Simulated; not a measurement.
NbAgO3:

```xyz
5
Lattice="4.0240 0.0000 0.0000 0.0000 4.0240 0.0000 0.0000 0.0000 4.0240" Properties=species:S:1:pos:R:3 pbc="T T T"
Ag    2.0120    2.0120    2.0120
Nb    0.0000    0.0000    0.0000
O     0.0000    0.0000    2.0120
O     0.0000    2.0120    0.0000
O     2.0120    0.0000    0.0000
```

The cell comes from a database or a generator and needn't be the stable form of this composition.

| Property | Result |
| --- | --- |
| Program | unnamed code |
| Task | relaxation of cell and atoms |
| Functional | PBEsol |
| Potentials or basis | built-in PAW |
| Cutoff | 420 eV (not typed: the program's choice for these potentials) |
| k mesh | 7 × 7 × 7 |
| Occupations | fermi-dirac, width 0.05 eV |
| Spin | no spin polarisation |

At the start: volume 13.03 Å³/atom.

Q: Where does the relaxation end?

A: It ends after 7 steps and the volume is 12.32 Å³/atom (-5.4 %); space group Pm-3m (No. 221, to 0.05 Å).

Step by step:
```csv
step,energy change (eV),largest force (eV/Å),volume (Å³)
1,0.0000,0.0000,65.16
2,-0.1255,0.0000,60.92
3,-0.1289,0.0000,61.78
4,-0.1292,0.0000,61.71
5,-0.1192,0.0000,61.71
6,-0.1196,0.0000,61.62
7,-0.1195,0.0000,61.62
```

Final structure:
```
Ag Nb O
1.0
     3.94988    0.00000    0.00000
     0.00000    3.94988    0.00000
     0.00000    0.00000    3.94988
Ag Nb O
1 1 3
Direct
  0.50000 0.50000 0.50000
  0.00000 0.00000 0.00000
  0.00000 0.00000 0.50000
  0.00000 0.50000 0.00000
  0.50000 0.00000 0.00000
```

Caveat: the plane-wave basis is chosen anew once the cell has moved, so the energies of steps on either side of that aren't comparable; the pressure holds a Pulay correction of +0.6 GPa for the finite cutoff; the PAW data sets come from PBE, with cores solved anew for the run's functional, which leaves a small shift of forces and pressure.

Cost: the PBEsol cell relaxation behind this (5 atoms in its input) needed 15 s of wall time on 2 threads of Intel Xeon Platinum 8375C (Ice Lake), with a peak memory of 0.41 GiB. The command was `dft run input.yaml --threads 2 --pin off --max-ram 5632MiB --backend cpu --events-out ev --progress --plain --runs-dir out`. The host was shared, so the time is rough. The program was a development build.
